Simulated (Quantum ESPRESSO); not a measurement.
# KCl (Sylvite) (Fm-3m) in Quantum ESPRESSO: notebook, part 2 of 2

Quantum ESPRESSO 7.5.

### Step 3. Single point, LDA, 29.28 Å³/atom

pw.in

```
&CONTROL
  calculation = 'scf'
  prefix = 'pwscf'
  outdir = './tmp'
  pseudo_dir = './pseudo'
  tprnfor = .true.
  tstress = .true.
  disk_io = 'nowf'
/
&SYSTEM
  ibrav = 0
  nat = 2
  ntyp = 2
  ecutwfc = 72
  nbnd = 14
  occupations = 'smearing'
  smearing = 'fd'
  degauss = 0.00367493
/
&ELECTRONS
  conv_thr = 4d-10
  electron_maxstep = 120
  mixing_beta = 0.5
/
ATOMIC_SPECIES
K     39.0983 K.upf
Cl    35.4500 Cl.upf
CELL_PARAMETERS angstrom
   0.0000000000    3.0822383035    3.0822383035
   3.0822383035    0.0000000000    3.0822383035
   3.0822383035    3.0822383035    0.0000000000
ATOMIC_POSITIONS crystal
K      0.0000000000    0.0000000000    0.0000000000
Cl     0.5000000000    0.5000000000    0.5000000000
K_POINTS automatic
7 7 7 0 0 0
```

Potentials or basis: PseudoDojo 0.4.1 SR LDA standard.

Started as:

```sh
OMP_NUM_THREADS=1 pw.x -in pw.in > pw.out
```

pw.out:

```text
This program is part of the open-source Quantum ESPRESSO suite
     for quantum simulation of materials; please cite
[... 9 lines left out ...]
     --------------------
     sticks:   dense  smooth     PW     G-vecs:    dense   smooth      PW
     Sum        1345    1345    379                32647    32647    5029

     Using Slab Decomposition

     bravais-lattice index     =            0
     lattice parameter (alat)  =       8.2372  a.u.
     unit-cell volume          =     395.2076 (a.u.)^3
     number of atoms/cell      =            2
     number of atomic types    =            2
     number of electrons       =        16.00
     number of Kohn-Sham states=           14
     kinetic-energy cutoff     =      72.0000  Ry
     charge density cutoff     =     288.0000  Ry
     scf convergence threshold =      4.0E-10
     mixing beta               =       0.5000
     number of iterations used =            8  plain     mixing
     Exchange-correlation= SLA  PW   NOGX NOGC
                           (   1   4   0   0   0   0   0)

     celldm(1)=   8.237209  celldm(2)=   0.000000  celldm(3)=   0.000000
     celldm(4)=   0.000000  celldm(5)=   0.000000  celldm(6)=   0.000000

     crystal axes: (cart. coord. in units of alat)
               a(1) = (   0.000000   0.707107   0.707107 )
               a(2) = (   0.707107   0.000000   0.707107 )
               a(3) = (   0.707107   0.707107   0.000000 )

     reciprocal axes: (cart. coord. in units 2 pi/alat)
               b(1) = ( -0.707107  0.707107  0.707107 )
               b(2) = (  0.707107 -0.707107  0.707107 )
               b(3) = (  0.707107  0.707107 -0.707107 )

     PseudoPot. # 1 for K  read from file:
     K.upf
     Pseudo is Norm-conserving + core correction, Zval =  9.0
     Generated using ONCVPSP code by D. R. Hamann
     Using radial grid of 2170 points,  6 beta functions with:
                l(1) =   0
                l(2) =   0
                l(3) =   1
                l(4) =   1
                l(5) =   2
                l(6) =   2

     PseudoPot. # 2 for Cl read from file:
     Cl.upf
     Pseudo is Norm-conserving + core correction, Zval =  7.0
     Generated using ONCVPSP code by D. R. Hamann
     Using radial grid of 1016 points,  6 beta functions with:
                l(1) =   0
                l(2) =   0
                l(3) =   1
                l(4) =   1
                l(5) =   2
                l(6) =   2

     atomic species   valence    mass     pseudopotential
     K                 9.00    39.09830     K ( 1.00)
     Cl                7.00    35.45000     Cl( 1.00)

     48 Sym. Ops., with inversion, found

   Cartesian axes

     site n.     atom                  positions (alat units)
         1        K      tau(   1) = (   0.0000000   0.0000000   0.0000000  )
         2        Cl     tau(   2) = (   0.7071068   0.7071068   0.7071068  )

     number of k points=    20  Fermi-Dirac smearing, width (Ry)=  0.0037
                       cart. coord. in units 2pi/alat
        k(    1) = (   0.0000000   0.0000000   0.0000000), wk =   0.0058309
        k(    2) = (   0.1010153   0.1010153  -0.1010153), wk =   0.0466472
        k(    3) = (   0.2020305   0.2020305  -0.2020305), wk =   0.0466472
        k(    4) = (   0.3030458   0.3030458  -0.3030458), wk =   0.0466472
        k(    5) = (   0.2020305  -0.0000000   0.0000000), wk =   0.0349854
        k(    6) = (   0.3030458   0.1010153  -0.1010153), wk =   0.1399417
[... 12 lines left out ...]
        k(   19) = (  -0.1010153  -0.5050763   0.7071068), wk =   0.1399417
        k(   20) = (   0.0000000  -0.4040610   0.6060915), wk =   0.1399417

     Dense  grid:    32647 G-vectors     FFT dimensions: (  45,  45,  45)

     Initial potential from superposition of free atoms

     starting charge      15.9839, renormalised to      16.0000
     Starting wfcs are    9 randomized atomic wfcs +    5 random wfcs

     Self-consistent Calculation

     iteration #  1     ecut=    72.00 Ry     beta= 0.50
     Davidson diagonalization with overlap
     ethr =  1.00E-02,  avg # of iterations =  7.7

     Threshold (ethr) on eigenvalues was too large:
     Diagonalizing with lowered threshold

     Davidson diagonalization with overlap
     ethr =  3.77E-04,  avg # of iterations =  3.1

     total energy              =     -92.91929512 Ry
     estimated scf accuracy    <       0.05829779 Ry
[... 50 lines left out ...]
     iteration #  9     ecut=    72.00 Ry     beta= 0.50
     Davidson diagonalization with overlap
     ethr =  4.68E-12,  avg # of iterations =  2.0

     End of self-consistent calculation

          k = 0.0000 0.0000 0.0000 (  4015 PWs)   bands (ev):

   -25.6677 -11.0506  -9.3250  -9.3250  -9.3250   1.0736   1.0736   1.0736
     6.0292   9.1695   9.1695   9.1695  10.1220  10.1220

          k = 0.1010 0.1010-0.1010 (  4065 PWs)   bands (ev):
[... 71 lines left out ...]
   -25.6469 -10.9761  -9.5119  -9.3935  -9.3496   0.3714   0.6699   0.7910
     7.4757   9.6819  10.5897  11.4355  11.4838  12.5473

          k = 0.4041 0.2020 0.0000 (  4086 PWs)   bands (ev):

   -25.6532 -11.1436  -9.3915  -9.3514  -9.1863   0.1884   0.7485   0.7986
     8.2592   8.3173  10.9680  10.9880  11.3960  11.8584

          k =-0.2020-0.4041 0.6061 (  4069 PWs)   bands (ev):
[... 11 lines left out ...]
   -25.6471 -11.0628  -9.4712  -9.4213  -9.2182   0.3910   0.5016   0.6487
     8.5067   9.2701  10.5263  10.9712  12.4248  12.5500

     the Fermi energy is     3.5784 ev

!    total energy              =     -92.93266515 Ry
     estimated scf accuracy    <          9.0E-12 Ry
     smearing contrib. (-TS)   =       0.00000000 Ry
     internal energy E=F+TS    =     -92.93266515 Ry

     The total energy is F=E-TS. E is the sum of the following terms:
     one-electron contribution =     -27.55550624 Ry
     hartree contribution      =      19.00938271 Ry
     xc contribution           =     -21.43456680 Ry
     ewald contribution        =     -62.95197481 Ry

     convergence has been achieved in   9 iterations

     Forces acting on atoms (cartesian axes, Ry/au):

     atom    1 type  1   force =    -0.00000000   -0.00000000    0.00000000
     atom    2 type  2   force =     0.00000000    0.00000000   -0.00000000

     Total force =     0.000000     Total SCF correction =     0.000000

     Computing stress (Cartesian axis) and pressure

          total   stress  (Ry/bohr**3)                   (kbar)     P=       -9.60
  -0.00006524  -0.00000000  -0.00000000           -9.60       -0.00       -0.00
  -0.00000000  -0.00006524  -0.00000000           -0.00       -9.60       -0.00
  -0.00000000  -0.00000000  -0.00006524           -0.00       -0.00       -9.60

=------------------------------------------------------------------------------=
   JOB DONE.
=------------------------------------------------------------------------------=
```

Run time: 17 s. Hardware: 1 thread of Arm Neoverse V2, shared host; peak memory 0.09 GiB.

Results:

| Quantity | Value |
| --- | --- |
| Free energy | -1264.4133 eV |
| Pressure | -1.0 GPa |
| Band gap on the k mesh | 4.96 eV, direct |

### Step 4. Single point, LDA, 29.90 Å³/atom

Changes to pw.in since step 3:

```diff
@@ -28,5 +28,5 @@
 CELL_PARAMETERS angstrom
-   0.0000000000    3.0822383035    3.0822383035
-   3.0822383035    0.0000000000    3.0822383035
-   3.0822383035    3.0822383035    0.0000000000
+   0.0000000000    3.1039449222    3.1039449222
+   3.1039449222    0.0000000000    3.1039449222
+   3.1039449222    3.1039449222    0.0000000000
 ATOMIC_POSITIONS crystal
```

Started as:

```sh
OMP_NUM_THREADS=1 pw.x -in pw.in > pw.out
```

It took 17 s on 1 thread of Arm Neoverse V2, shared host; peak memory 0.09 GiB.

It converged, with:

```yaml
Free_energy: -1264.4044 eV
Pressure: -1.3 GPa
Band_gap_on_the_k_mesh: 4.88 eV, direct
```

### Step 5. Single point, LDA, 30.53 Å³/atom

Changes to pw.in since step 4:

```diff
@@ -28,5 +28,5 @@
 CELL_PARAMETERS angstrom
-   0.0000000000    3.1039449222    3.1039449222
-   3.1039449222    0.0000000000    3.1039449222
-   3.1039449222    3.1039449222    0.0000000000
+   0.0000000000    3.1253521154    3.1253521154
+   3.1253521154    0.0000000000    3.1253521154
+   3.1253521154    3.1253521154    0.0000000000
 ATOMIC_POSITIONS crystal
```

Started as:

```sh
OMP_NUM_THREADS=1 pw.x -in pw.in > pw.out
```

Run time: 14 s. Hardware: 1 thread of Arm Neoverse V2, shared host; peak memory 0.09 GiB.

The run converged. Its results:

```
Free energy            : -1264.3926 eV
Pressure               : -1.7 GPa
Band gap on the k mesh : 4.81 eV, direct
```

### Step 6. Single point, LDA, 31.15 Å³/atom

Changes to pw.in since step 5:

```diff
@@ -28,5 +28,5 @@
 CELL_PARAMETERS angstrom
-   0.0000000000    3.1253521154    3.1253521154
-   3.1253521154    0.0000000000    3.1253521154
-   3.1253521154    3.1253521154    0.0000000000
+   0.0000000000    3.1464700000    3.1464700000
+   3.1464700000    0.0000000000    3.1464700000
+   3.1464700000    3.1464700000    0.0000000000
 ATOMIC_POSITIONS crystal
```

Potentials or basis: PseudoDojo 0.4.1 SR LDA standard.

Started as:

```sh
OMP_NUM_THREADS=1 pw.x -in pw.in > pw.out
```

Wall time 18 s (1 thread of Arm Neoverse V2, shared host); peak memory 0.09 GiB.

The run converged. Its results:

```yaml
Free_energy: -1264.3784 eV
Pressure: -2.0 GPa
Band_gap_on_the_k_mesh: 4.74 eV, direct
```

Caveat: an odd mesh through Γ misses points on the zone boundary, where band edges often lie.

### Step 7. Single point, LDA, 31.77 Å³/atom

Changes to pw.in since step 6:

```diff
@@ -28,5 +28,5 @@
 CELL_PARAMETERS angstrom
-   0.0000000000    3.1464700000    3.1464700000
-   3.1464700000    0.0000000000    3.1464700000
-   3.1464700000    3.1464700000    0.0000000000
+   0.0000000000    3.1673081569    3.1673081569
+   3.1673081569    0.0000000000    3.1673081569
+   3.1673081569    3.1673081569    0.0000000000
 ATOMIC_POSITIONS crystal
```

Started as:

```sh
OMP_NUM_THREADS=1 pw.x -in pw.in > pw.out
```

It took 18 s on 1 thread of Arm Neoverse V2, shared host; peak memory 0.09 GiB.

It converged, with:

```
Free energy            : -1264.3621 eV
Pressure               : -2.2 GPa
Band gap on the k mesh : 4.68 eV, direct
```

Caveat: an odd mesh through Γ misses points on the zone boundary, where band edges often lie.

### Step 8. Single point, LDA, 32.40 Å³/atom

Changes to pw.in since step 7:

```diff
@@ -28,5 +28,5 @@
 CELL_PARAMETERS angstrom
-   0.0000000000    3.1673081569    3.1673081569
-   3.1673081569    0.0000000000    3.1673081569
-   3.1673081569    3.1673081569    0.0000000000
+   0.0000000000    3.1878756693    3.1878756693
+   3.1878756693    0.0000000000    3.1878756693
+   3.1878756693    3.1878756693    0.0000000000
 ATOMIC_POSITIONS crystal
```

Started as:

```sh
OMP_NUM_THREADS=1 pw.x -in pw.in > pw.out
```

Wall time 18 s (1 thread of Arm Neoverse V2, shared host); peak memory 0.09 GiB.

It converged, with:

```yaml
Free_energy: -1264.3439 eV
Pressure: -2.5 GPa
Band_gap_on_the_k_mesh: 4.62 eV, direct
```

Caveat: an odd mesh through Γ misses points on the zone boundary, where band edges often lie.

### Step 9. Single point, LDA, 33.02 Å³/atom

Changes to pw.in since step 8:

```diff
@@ -28,5 +28,5 @@
 CELL_PARAMETERS angstrom
-   0.0000000000    3.1878756693    3.1878756693
-   3.1878756693    0.0000000000    3.1878756693
-   3.1878756693    3.1878756693    0.0000000000
+   0.0000000000    3.2081811574    3.2081811574
+   3.2081811574    0.0000000000    3.2081811574
+   3.2081811574    3.2081811574    0.0000000000
 ATOMIC_POSITIONS crystal
```

Potentials or basis: PseudoDojo 0.4.1 SR LDA standard.

Started as:

```sh
OMP_NUM_THREADS=1 pw.x -in pw.in > pw.out
```

Run time: 17 s. Hardware: 1 thread of Arm Neoverse V2, shared host; peak memory 0.09 GiB.

It converged, with:

* Free energy: -1264.3241 eV
* Pressure: -2.6 GPa
* Band gap on the k mesh: 4.56 eV, direct

Caveat: an odd mesh through Γ misses points on the zone boundary, where band edges often lie.

### Step 10. Equation of state, LDA

Potentials or basis: PseudoDojo 0.4.1 SR LDA standard.

This step only gathers the single runs of the series.

What came out:

- Equilibrium volume: 28.03 Å³/atom (rough: see the caveat)
- Bulk modulus: 24 GPa (rough)

Energy against volume, from the lowest point:
```
volume (Å³/atom)  energy (meV/atom)
          29.282               0.00
          29.905               4.48
          30.528              10.35
          31.151              17.46
          31.774              25.63
          32.397              34.73
          33.020              44.64
```

Caveat: the minimum lies near or beyond the end of the volumes run.

### Step 11. How close it comes

Step 2. Measured gap of KCl: 8.68 eV (a printed reference work, monograph). This calculation gives 4.74 eV (-3.94 eV). The value is that of LDA, without temperature or zero-point motion. Semilocal functionals fall short of measured gaps as a rule.
